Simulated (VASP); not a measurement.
# YAu: single point with PBE

YAu:

```
CELL_PARAMETERS angstrom
3.55900 0.00000 0.00000
0.00000 3.55900 0.00000
0.00000 0.00000 3.55900
ATOMIC_POSITIONS crystal
Y 0.50000 0.50000 0.50000
Au 0.00000 0.00000 0.00000
```

* Program: VASP 6.6.1
* Task: single point
* Functional: PBE
* Potentials or basis: VASP PAW PBE potentials, release 64 (Y_sv, Au)
* Cutoff: 520 eV
* k mesh: 12 × 12 × 12
* Occupations: gaussian, width 0.1 eV
* Spin: no spin polarisation

| Quantity | Value |
| --- | --- |
| Pressure | 3.4 GPa |
| Band gap on the k mesh | none (metal or under the smearing width) |

Levels at points of the mesh, in eV from the Fermi level:
```csv
k point,band 8,band 9,band 10,band 11,band 12,band 13,band 14,band 15
"(0.00, 0.00, 0.00)",-4.50,-4.50,-4.50,0.86,0.86,4.42,4.42,4.42
"(0.50, 0.00, 0.00)",-4.67,-4.34,-3.38,-3.01,-0.05,1.33,1.33,3.89
"(0.50, 0.50, 0.00)",-5.05,-3.80,-2.82,0.19,0.19,1.38,3.70,3.70
"(0.50, 0.50, 0.50)",-3.77,-3.77,-1.81,-1.81,-1.81,-0.04,5.40,5.40
```

Wall time 28 s on 1 thread of Intel(R) Xeon(R) 6975P-C (Granite Rapids), on a shared host, peak memory 0.22 GiB.

Spin-orbit coupling is left out, which matters for the levels of Au.
